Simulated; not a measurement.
Set up this calculation, as an ASE script.

```
Task                : relaxation of cell and atoms
Functional          : r2SCAN
Potentials or basis : built-in PAW
Cutoff              : 500 eV
Density cutoff      : 2000 eV
k mesh              : 8 × 8 × 8
Occupations         : fermi-dirac, width 0.15 eV
Spin                : spin-orbit coupling, no magnetisation
Driver              : chain
```

The structure of MgSe lies in MgSe.cif:

```cif
data_MgSe
_cell_length_a 5.45100000
_cell_length_b 5.45100000
_cell_length_c 5.45100000
_cell_angle_alpha 90.00000000
_cell_angle_beta 90.00000000
_cell_angle_gamma 90.00000000
_space_group_name_H-M_alt 'Fm-3m'
_space_group_name_Hall '-F 4 2 3'
_space_group_IT_number 225
loop_
_space_group_symop_operation_xyz
'x,y,z'
'-x,-y,-z'
'-y,x,z'
'y,-x,-z'
'-x,-y,z'
'x,y,-z'
'y,-x,z'
'-y,x,-z'
'x,-y,-z'
'-x,y,z'
'-y,-x,-z'
'y,x,z'
'-x,y,-z'
'x,-y,z'
'y,x,-z'
'-y,-x,z'
'z,x,y'
'-z,-x,-y'
'z,-y,x'
'-z,y,-x'
'z,-x,-y'
'-z,x,y'
'z,y,-x'
'-z,-y,x'
'-z,x,-y'
'z,-x,y'
'-z,-y,-x'
'z,y,x'
'-z,-x,y'
'z,x,-y'
'-z,y,x'
'z,-y,-x'
'y,z,x'
'-y,-z,-x'
'x,z,-y'
'-x,-z,y'
'-y,z,-x'
'y,-z,x'
'-x,z,y'
'x,-z,-y'
'-y,-z,x'
'y,z,-x'
'-x,-z,-y'
'x,z,y'
'y,-z,-x'
'-y,z,x'
'x,-z,y'
'-x,z,-y'
'x,y+1/2,z+1/2'
'-x,-y+1/2,-z+1/2'
'-y,x+1/2,z+1/2'
'y,-x+1/2,-z+1/2'
'-x,-y+1/2,z+1/2'
'x,y+1/2,-z+1/2'
'y,-x+1/2,z+1/2'
'-y,x+1/2,-z+1/2'
'x,-y+1/2,-z+1/2'
'-x,y+1/2,z+1/2'
'-y,-x+1/2,-z+1/2'
'y,x+1/2,z+1/2'
'-x,y+1/2,-z+1/2'
'x,-y+1/2,z+1/2'
'y,x+1/2,-z+1/2'
'-y,-x+1/2,z+1/2'
'z,x+1/2,y+1/2'
'-z,-x+1/2,-y+1/2'
'z,-y+1/2,x+1/2'
'-z,y+1/2,-x+1/2'
'z,-x+1/2,-y+1/2'
'-z,x+1/2,y+1/2'
'z,y+1/2,-x+1/2'
'-z,-y+1/2,x+1/2'
'-z,x+1/2,-y+1/2'
'z,-x+1/2,y+1/2'
'-z,-y+1/2,-x+1/2'
'z,y+1/2,x+1/2'
'-z,-x+1/2,y+1/2'
'z,x+1/2,-y+1/2'
'-z,y+1/2,x+1/2'
'z,-y+1/2,-x+1/2'
'y,z+1/2,x+1/2'
'-y,-z+1/2,-x+1/2'
'x,z+1/2,-y+1/2'
'-x,-z+1/2,y+1/2'
'-y,z+1/2,-x+1/2'
'y,-z+1/2,x+1/2'
'-x,z+1/2,y+1/2'
'x,-z+1/2,-y+1/2'
'-y,-z+1/2,x+1/2'
'y,z+1/2,-x+1/2'
'-x,-z+1/2,-y+1/2'
'x,z+1/2,y+1/2'
'y,-z+1/2,-x+1/2'
'-y,z+1/2,x+1/2'
'x,-z+1/2,y+1/2'
'-x,z+1/2,-y+1/2'
'x+1/2,y,z+1/2'
'-x+1/2,-y,-z+1/2'
'-y+1/2,x,z+1/2'
'y+1/2,-x,-z+1/2'
'-x+1/2,-y,z+1/2'
'x+1/2,y,-z+1/2'
'y+1/2,-x,z+1/2'
'-y+1/2,x,-z+1/2'
'x+1/2,-y,-z+1/2'
'-x+1/2,y,z+1/2'
'-y+1/2,-x,-z+1/2'
'y+1/2,x,z+1/2'
'-x+1/2,y,-z+1/2'
'x+1/2,-y,z+1/2'
'y+1/2,x,-z+1/2'
'-y+1/2,-x,z+1/2'
'z+1/2,x,y+1/2'
'-z+1/2,-x,-y+1/2'
'z+1/2,-y,x+1/2'
'-z+1/2,y,-x+1/2'
'z+1/2,-x,-y+1/2'
'-z+1/2,x,y+1/2'
'z+1/2,y,-x+1/2'
'-z+1/2,-y,x+1/2'
'-z+1/2,x,-y+1/2'
'z+1/2,-x,y+1/2'
'-z+1/2,-y,-x+1/2'
'z+1/2,y,x+1/2'
'-z+1/2,-x,y+1/2'
'z+1/2,x,-y+1/2'
'-z+1/2,y,x+1/2'
'z+1/2,-y,-x+1/2'
'y+1/2,z,x+1/2'
'-y+1/2,-z,-x+1/2'
'x+1/2,z,-y+1/2'
'-x+1/2,-z,y+1/2'
'-y+1/2,z,-x+1/2'
'y+1/2,-z,x+1/2'
'-x+1/2,z,y+1/2'
'x+1/2,-z,-y+1/2'
'-y+1/2,-z,x+1/2'
'y+1/2,z,-x+1/2'
'-x+1/2,-z,-y+1/2'
'x+1/2,z,y+1/2'
'y+1/2,-z,-x+1/2'
'-y+1/2,z,x+1/2'
'x+1/2,-z,y+1/2'
'-x+1/2,z,-y+1/2'
'x+1/2,y+1/2,z'
'-x+1/2,-y+1/2,-z'
'-y+1/2,x+1/2,z'
'y+1/2,-x+1/2,-z'
'-x+1/2,-y+1/2,z'
'x+1/2,y+1/2,-z'
'y+1/2,-x+1/2,z'
'-y+1/2,x+1/2,-z'
'x+1/2,-y+1/2,-z'
'-x+1/2,y+1/2,z'
'-y+1/2,-x+1/2,-z'
'y+1/2,x+1/2,z'
'-x+1/2,y+1/2,-z'
'x+1/2,-y+1/2,z'
'y+1/2,x+1/2,-z'
'-y+1/2,-x+1/2,z'
'z+1/2,x+1/2,y'
'-z+1/2,-x+1/2,-y'
'z+1/2,-y+1/2,x'
'-z+1/2,y+1/2,-x'
'z+1/2,-x+1/2,-y'
'-z+1/2,x+1/2,y'
'z+1/2,y+1/2,-x'
'-z+1/2,-y+1/2,x'
'-z+1/2,x+1/2,-y'
'z+1/2,-x+1/2,y'
'-z+1/2,-y+1/2,-x'
'z+1/2,y+1/2,x'
'-z+1/2,-x+1/2,y'
'z+1/2,x+1/2,-y'
'-z+1/2,y+1/2,x'
'z+1/2,-y+1/2,-x'
'y+1/2,z+1/2,x'
'-y+1/2,-z+1/2,-x'
'x+1/2,z+1/2,-y'
'-x+1/2,-z+1/2,y'
'-y+1/2,z+1/2,-x'
'y+1/2,-z+1/2,x'
'-x+1/2,z+1/2,y'
'x+1/2,-z+1/2,-y'
'-y+1/2,-z+1/2,x'
'y+1/2,z+1/2,-x'
'-x+1/2,-z+1/2,-y'
'x+1/2,z+1/2,y'
'y+1/2,-z+1/2,-x'
'-y+1/2,z+1/2,x'
'x+1/2,-z+1/2,y'
'-x+1/2,z+1/2,-y'
loop_
_atom_site_label
_atom_site_type_symbol
_atom_site_symmetry_multiplicity
_atom_site_Wyckoff_symbol
_atom_site_fract_x
_atom_site_fract_y
_atom_site_fract_z
_atom_site_occupancy
Se1 Se 4 b 0.5000000000 0.0000000000 0.0000000000 1
Mg1 Mg 4 a 0.0000000000 0.0000000000 0.0000000000 1
```

The input as run:

run.py

```python
import json

import ase.io
import numpy as np
import spglib

import dft as az

atoms = ase.io.read("MgSe.cif")
cell, frac, numbers = spglib.find_primitive((atoms.cell[:], atoms.get_scaled_positions(), atoms.numbers), symprec=1e-5)
atoms = ase.Atoms(numbers, cell=cell, scaled_positions=frac, pbc=True)

calculation = (
    az.Crystal.from_ase(atoms)
    .calculation()
    .kpoints(8, 8, 8)
    .functional("r2scan")
    .pseudopotentials(kind="paw_fr")
    .spin("noncollinear", soc=True)
    .occupations(method="fermi_dirac", width=0.15)
    .relax(force_tolerance=0.01, max_steps=40, cell=True, stress_tolerance=0.05)
    .forces()
    .stress()
)
outcome = calculation.run(threads=2, events_out="events.jsonl")

report = outcome.report
for line in open("events.jsonl"):
    event = json.loads(line)
    if event["event"] == "scf_iter":
        d = event["data"]
        print(f"SCF {d['iter']:3d}  HF = {d['harris_foulkes_ev']:.6f} eV  dr2 = {d['dr2_ev']:.2e} eV")
    elif event["event"] in ("relax_step", "md_step"):
        d = event["data"]
        print(f"{event['event']} {d['step']:3d}  E = {d['lagrangian_ev']:.6f} eV")
np.set_printoptions(precision=5, suppress=True, linewidth=110)
print("converged:", report["converged"], "after", report["n_iterations"], "iterations")
print(f"free energy {report['free_energy_ev']:.6f} eV, Fermi level {report['fermi_energy_ev']:.4f} eV")
for key in ("band_edges_ev", "magnetization_mub", "site_moments_mub", "site_moments_nc_mub", "forces_ev_ang",
                "stress_gpa"):
    if report.get(key) is not None:
        print(key, np.array(report[key]), sep="\n")
```

Potentials or basis: built-in PAW.

Command:

```bash
$ python run.py
```

It gave:

```
Relaxed volume                         : 20.49 Å³/atom
Relaxed cell                           : a = 3.870 Å, b = 3.870 Å, c = 3.870 Å, α = 60.00°, β = 60.00°, γ = 60.00°
Space group after relaxing (to 0.05 Å) : Fm-3m (No. 225)
Energy gained by relaxing              : 0.6 meV/atom
Ionic steps                            : 4
Pressure after relaxing                : 0.0 GPa
Band gap on the k mesh                 : 2.34 eV
```

Caveat: the PAW data sets were made with another functional, which shifts forces and pressure a little.

Run time: 28 s on 2 threads of Arm Neoverse V1, with other jobs on the host, peak memory 0.71 GiB.
